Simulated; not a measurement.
Crystal: CaSi2.

```
Ca Si
1.0
     1.91913    1.10801    5.27851
    -1.91913    1.10801    5.27851
     0.00000   -2.21602    5.27851
Ca Si
1 2
Cartesian
  0.0000 0.0000 0.0000
  0.0000 0.0000 3.1171
  0.0000 0.0000 12.7185
```

The cell is a database's computed one.

```yaml
Program: an electronic-structure code
Task: relaxation of cell and atoms
Functional: PBE
Dispersion: D3(BJ)
Potentials_or_basis: built-in PAW
Cutoff: "420 eV (not typed: the program's choice for these potentials)"
k_mesh: 8 × 8 × 8
Occupations: fermi-dirac, width 0.05 eV
Spin: no spin polarisation
```

At the start: volume 22.45 Å³/atom.

Question: How do energy, volume and symmetry change on relaxing?

Answer: It ends after 5 steps and the volume is 21.69 Å³/atom (-3.4 %); space group R-3m (No. 166, to 0.05 Å).

Step by step:
```csv
step,energy change (eV),largest force (eV/Å),volume (Å³)
1,0.0000,0.1005,67.35
2,-0.0146,0.1570,64.50
3,-0.0171,0.0228,65.12
4,-0.0172,0.0074,65.07
5,-0.0170,0.0072,65.07
```

Final structure:
```xyz
3
Lattice="1.8993 1.0966 5.2070 -1.8993 1.0966 5.2070 0.0000 -2.1931 5.2070" Properties=species:S:1:pos:R:3 pbc="T T T"
Ca    0.0000    0.0000    0.0000
Si    0.0000    0.0000    3.0907
Si    0.0000    0.0000   12.5302
```

Caveat: the plane-wave basis is chosen anew once the cell has moved, so the energies of steps on either side of that aren't comparable; pairwise dispersion overbinds metals, which lowers pressure and volume.

Cost: the PBE+D3(BJ) cell relaxation behind this (3 atoms in its input) took 7.6 s (wall time) on 2 threads of Intel Xeon Platinum 8259CL (Skylake/Cascade Lake), with a peak memory of 0.43 GiB. Launch command: `dft run input.yaml --threads 2 --pin off --max-ram 5632MiB --backend cpu --events-out ev --progress --plain --runs-dir out`. The host was shared with other jobs. The program was a development build.
